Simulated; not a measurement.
A first try at an equation of state with a fit of Cu₂S, space group P6_3/mmc, using the program through its Python package.

`cu2s.py`:
```python
"""Bulk modulus of Cu2S from an E(V) curve."""

import dft as az
import numpy as np

FUNCTIONAL = "pbesol"
ECUT = 500
KMESH = (6, 6, 4)

vectors0 = np.array([
    [4.248942, 0.0, 0.0],
    [-2.124471, 3.679692, 0.0],
    [0.0, 0.0, 5.365059],
])
sites = [
    ("Cu", [0.0, 0.0, 0.75]),
    ("Cu", [1 / 3, 2 / 3, 0.75]),
    ("Cu", [2 / 3, 1 / 3, 0.25]),
    ("Cu", [0.0, 0.0, 0.25]),
    ("S", [2 / 3, 1 / 3, 0.75]),
    ("S", [1 / 3, 2 / 3, 0.25]),
]


def crystal_on(cell):
    crystal = az.Crystal(lattice=az.Lattice.of(cell))
    for symbol, position in sites:
        crystal = crystal.atom(symbol, position)
    return crystal


def main() -> None:
    # scale the volume, keep shape and fractions
    volumes, energies = [], []
    for scale in np.linspace(0.94, 1.06, 7):
        cell = vectors0 * scale ** (1 / 3)
        calc = (
            crystal_on(cell).calculation()
            .occupations(az.OccupationsMethod.FIXED)
            .functional(FUNCTIONAL)
            .basis(ECUT)
            .kpoints(*KMESH)
        )
        data = calc.run(threads=1).report
        volumes.append(abs(np.linalg.det(cell)) / len(sites))
        energies.append(data["free_energy_ev"] / len(sites))
        print(f"V = {volumes[-1]:8.4f} A^3/atom  F = {energies[-1]:.5f} eV/atom")

    # third-order Birch-Murnaghan: a cubic in V^(-2/3)
    x = np.array(volumes) ** (-2 / 3)
    poly = np.polynomial.Polynomial.fit(x, energies, 3).convert()
    roots = poly.deriv().roots()
    x0 = min((r.real for r in roots if abs(r.imag) < 1e-9 and poly.deriv(2)(r.real) > 0), key=lambda r: abs(r - x.mean()))
    v0 = x0 ** -1.5
    b0 = 4 / 9 * poly.deriv(2)(x0) * v0 ** (-7 / 3) * 160.21766
    b1 = 4 + 2 / 3 * x0 * poly.deriv(3)(x0) / poly.deriv(2)(x0)
    print(f"V0 = {v0:.4f} A^3/atom, B0 = {b0:.1f} GPa, dB/dP = {b1:.2f}")


if __name__ == "__main__":
    main()
```

```console
$ python cu2s.py
RunWarning: iter 1: σ=0 fill of 44 bands saw a band overlap (occupied 14.3317 eV > unoccupied 14.2830 eV) — on an unconverged iterate often a transient of an unconverged empty band; one that stands [...]
RunWarning: the bands overlap at the fill by count (44 filled at each k-point of a channel): the highest filled level, 14.233104 eV at k-index 1, stands 0.0442 eV over the lowest empty one, 14.188873 [...]
V =  13.1415 A^3/atom  F = -4687.41397 eV/atom
V =  13.4211 A^3/atom  F = -4687.41529 eV/atom
V =  13.7007 A^3/atom  F = -4687.41227 eV/atom
V =  13.9803 A^3/atom  F = -4687.40540 eV/atom
V =  14.2599 A^3/atom  F = -4687.39512 eV/atom
V =  14.5395 A^3/atom  F = -4687.38184 eV/atom
V =  14.8191 A^3/atom  F = -4687.36591 eV/atom
V0 = 13.3613 A^3/atom, B0 = 122.2 GPa, dB/dP = 4.89
```
(Warnings from the package without file and line, shortened, repeats left out.)

The script ran to its end, but the result can't be trusted. Why?

The fault: fixed occupations, though the bands overlap at this level of theory. Mended:

```diff
--- before
+++ after
@@ -5,2 +5,4 @@
 
+SMEARING = "fermi_dirac"
+SIGMA = 0.1
 FUNCTIONAL = "pbesol"
@@ -38,3 +40,3 @@
             crystal_on(cell).calculation()
-            .occupations(az.OccupationsMethod.FIXED)
+            .occupations(SMEARING, width=SIGMA)
             .functional(FUNCTIONAL)
```

After the fix:

```console
$ python cu2s.py
V =  13.1415 A^3/atom  F = -4687.41786 eV/atom
V =  13.4211 A^3/atom  F = -4687.41908 eV/atom
V =  13.7007 A^3/atom  F = -4687.41598 eV/atom
V =  13.9803 A^3/atom  F = -4687.40907 eV/atom
V =  14.2599 A^3/atom  F = -4687.39878 eV/atom
V =  14.5395 A^3/atom  F = -4687.38551 eV/atom
V =  14.8191 A^3/atom  F = -4687.36960 eV/atom
V0 = 13.3555 A^3/atom, B0 = 121.6 GPa, dB/dP = 4.90
```

What to keep in mind:
- Absolute energies stand on the zero of these potentials, so only differences at equal settings mean something.
- The run is spin-unpolarised.
- Shape and fractional positions are held along the curve, so the bulk modulus is an upper value where they are free to relax, by a factor of two or more in layered or hydrogen-bonded cells.
- For a metal this k-point mesh is coarse: on a finer one energies can move by several to tens of meV an atom and pressures by half a GPa or more, differences at one mesh by less.
- This cell is a computed structure, which may not be the phase found in nature.
- Timing: 48 s on 1 thread of Arm Neoverse V1, on a shared host, peak memory 0.46 GiB.
